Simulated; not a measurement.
A plane-wave DFT run (scalar-relativistic PAW potentials unless the input names others): input and command.

```yaml
crystal:
  lattice:
    - [3.060358149, 0.0, 0.0]
    - [-1.5301790745, 2.6503479017, 0.0]
    - [1.5301790745, 0.8834493006, 2.7151488169]
  atoms:
    - { symbol: Hf, position: [0.0, 0.0, 0.0] }
    - { symbol: "N", position: [0.0, 0.5, 0.5] }
basis:
  ecutwfc: 500
kpoints:
  mp_grid: { grid: [12, 12, 12] }
hamiltonian:
  xc: r2scan
scf:
  occupations: { method: methfessel_paxton, width: 1.0 }
  max_iter: 100
output:
  forces: true
  eigenvalues: true
  stress: true
```

```bash
dft run input.yaml --threads 2 --pin off --max-ram 5120MiB --backend cpu --events-out ev --progress --plain --runs-dir out
```

Abridged log:
```
band count auto-derived: 21 (N_el = 31.0; filled up to band 16; 20 by the electrons, moments and atoms)
Pseudopotentials: kind: paw
Pseudopotential: Hf, paw, valence charge 26, recommended cutoff 500 eV (meta_gga)
Pseudopotential: N, paw, valence charge 5, recommended cutoff 500 eV (meta_gga)
Functional definition: r2SCAN
Crystal: 2 atoms, lattice volume = 22.023 Å³
Basis set: ecut = 500 eV, 549 PW (Γ), exchange–correlation on 96×96×96 points (64 copies of the dense FFT grid, shifted against one another)
Bands: 21, of which v1, the nominal top of the filled ones, is band 16 counted from 1 (15 counted from 0)
Symmetry: 12 space group operations
Space group: R-3m (ITA 166), of the structure as read, at distance tolerance 2.8e-5 Å
k-points: 189 of 1728
Initial density: superposition of atomic densities (neutral atoms: chi_scale 0, normalization atom), corrected by the library's trained network
Initial wavefunctions: pseudopotential atomic-orbital guess
Functional: x = r2scan, c = r2scan; τ floored in thin density (d = 2e-4 eV/Å³)
SCF iter   1: F=—  HF=-16121.427372 eV  |F-HF|=—  |Δ(HF+E_count)|=         —  Δρ=1.16e-2  dr2=2.38e-2  dr2_τ=1.51e-1  ethr=1.77e-3  ⟨swp⟩=4.8  Hψ=35564  notcnv=0
automatic band count: the SCF goes on with 26 bands, as 21 were too few: the levels above may hold too much charge
SCF iter   2: F=—  HF=-16121.492558 eV  |F-HF|=—  |Δ(HF+E_count)|=   6.52e-2  S|Δr|=    0.00e0  Δρ=7.85e-3  dr2=1.51e-2  dr2_τ=8.49e-4  ethr=7.69e-5  ⟨swp⟩=2.0  Hψ=9379  notcnv=0
SCF iter   3: F=—  HF=-16121.490483 eV  |F-HF|=—  |Δ(HF+E_count)|=   2.07e-3  S|Δr|=    0.00e0  Δρ=5.11e-3  dr2=4.64e-3  dr2_τ=3.02e-4  ethr=4.85e-5  ⟨swp⟩=2.3  Hψ=6407  notcnv=0
SCF iter   4: F=—  HF=-16121.490515 eV  |F-HF|=—  |Δ(HF+E_count)|=   3.16e-5  S|Δr|=    0.00e0  Δρ=1.36e-3  dr2=2.89e-4  dr2_τ=2.23e-5  ethr=1.50e-5  ⟨swp⟩=1.5  Hψ=5813  notcnv=0
SCF iter   5: F=—  HF=-16121.490615 eV  |F-HF|=—  |Δ(HF+E_count)|=   1.00e-4  S|Δr|=    0.00e0  Δρ=3.36e-4  dr2=2.64e-5  dr2_τ=9.58e-7  ethr=9.33e-7  ⟨swp⟩=2.0  Hψ=5961  notcnv=0
SCF iter   6: F=—  HF=-16121.490630 eV  |F-HF|=—  |Δ(HF+E_count)|=   1.47e-5  S|Δr|=    0.00e0  Δρ=1.32e-4  dr2=3.44e-6  dr2_τ=3.02e-7  ethr=8.50e-8  ⟨swp⟩=2.0  Hψ=7033  notcnv=0
SCF iter   7: F=—  HF=-16121.490631 eV  |F-HF|=—  |Δ(HF+E_count)|=   1.39e-6  S|Δr|=    0.00e0  Δρ=3.26e-5  dr2=2.55e-7  dr2_τ=2.52e-8  ethr=1.11e-8  ⟨swp⟩=2.0  Hψ=6726  notcnv=0
SCF iter   8: F=-16121.490632 eV  HF=-16121.490632 eV  |F-HF|=1.33e-9  |Δ(HF+E_count)|=   1.58e-7  S|Δr|=    0.00e0  Δρ=7.23e-6  dr2=8.94e-9  dr2_τ=1.09e-9  ethr=3.23e-10  ⟨swp⟩=8.6  Hψ=23983  notcnv=0
SCF 1 converged in 8 iterations: F = -16121.490632 eV  dr2 = 8.94e-9
SCF converged after 8 iterations
Stability not checked: this state was not tested for a lower state beside it, because cold or Methfessel-Paxton smearing, or corrected tetrahedra, fill the levels in a way that the test cannot read (fill_not_monotonic; see scf.lower_state_search)
Free energy (F): -16121.490632 eV
Harris-Foulkes:  -16121.490632 eV  (|F-HF|=1.33e-9)
Internal energy: -16121.490351 eV  (E = F + TS)
E sigma→0 (E₀):  -16121.490561 eV
Entropy (-TS):   -0.000281 eV (-0.140 meV/atom)
Fermi energy:    25.109084 eV
--- Forces (eV/Å), atoms counted from 1 ---
  atom   1  Hf     0.00000000     0.00000000     0.00000000
  atom   2  N      0.00000000     0.00000000     0.00000000
--- Stress (GPa, compression-positive) ---
       24.237990       0.000000       0.000000
        0.000000      24.237990       0.000000
        0.000000       0.000000      -0.152384
  P = ⅓ Tr σ = 16.1079 GPa (161.079 kbar)
```

One setting here is unusual or wrong in general: a smearing of electronvolts (scf.occupations: {"method": "gaussian", "width": 0.1} → {"method": "methfessel_paxton", "width": 1.0}). For this cell it did little harm to the result: the run converged in 8 SCF iterations with an energy at zero smearing 0.84 meV/atom above the reference's, pressure 16.11 GPa, largest force 0.000 eV/Å, no gap on the mesh. A reference run on usual settings, whose relaxation ended at this geometry, converged, and the end of its own relaxation has pressure 16.14 GPa, largest force 0.000 eV/Å, no gap on the mesh (its cell was held, or driven to that pressure on purpose).

The run took 8.1 s on 2 threads of Arm Neoverse V1, with other jobs on the host, peak memory 0.45 GiB.